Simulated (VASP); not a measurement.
Runs of VASP 6.6.1 on AlH3. The structure is trigonal, space group R-3c (No. 167). Conventional cell: a = 4.341 Å, b = 4.341 Å, c = 11.772 Å, α = 90.00°, β = 90.00°, γ = 120.00°. Al (site symmetry -3) is surrounded by 6 H at 1.72 Å. H (site symmetry 2) has 2 Al at 1.72 Å as nearest neighbours. The cell comes from a database or a generator and needn't be the stable form of this composition.

```csv
level,potentials or basis,k mesh,cutoff (eV),smearing,gap on the mesh (eV),pressure (GPa)
r2SCAN,"VASP PAW PBE potentials, release 64 (Al, H)",9 × 9 × 9,520,gaussian 0.02 eV,3.23,-1.3
PBEsol,"VASP PAW PBE potentials, release 64 (Al, H)",9 × 9 × 9,700,gaussian 0.02 eV,2.39,(a)
PBEsol,"VASP PAW PBE potentials, release 64 (Al, H)",9 × 9 × 9,520,gaussian 0.5 eV,2.39,-0.1
PBEsol,"VASP PAW PBE potentials, release 64 (Al, H_h)",9 × 9 × 9,900,gaussian 0.02 eV,2.39,-0.1
PBEsol,"VASP PAW PBE potentials, release 64 (Al, H)",12 × 12 × 12,520,gaussian 0.02 eV,2.39,-0.1
```

Alike in all rows: task single point; no spin polarisation; cell as given.

**Question.** Fill in the values left out.

**Answer.** (a) 0.0.

Caveats: the PAW data sets were made with another functional, which shifts forces and pressure a little; an odd mesh through Γ misses points on the zone boundary, where band edges often lie (some runs).

Wall-clock times with 8 atoms in the input: PBEsol single point (4 runs), 29 to 75 s each; r2SCAN single point, 2.9 min. They ran on one MPI rank of Intel Xeon 6975P-C (Granite Rapids). Launch command: `mpirun -np 1 vasp_std > vasp.out`. The times give a sense of scale, and aren't a controlled comparison. The hosts were shared with other jobs, which can slow a run.
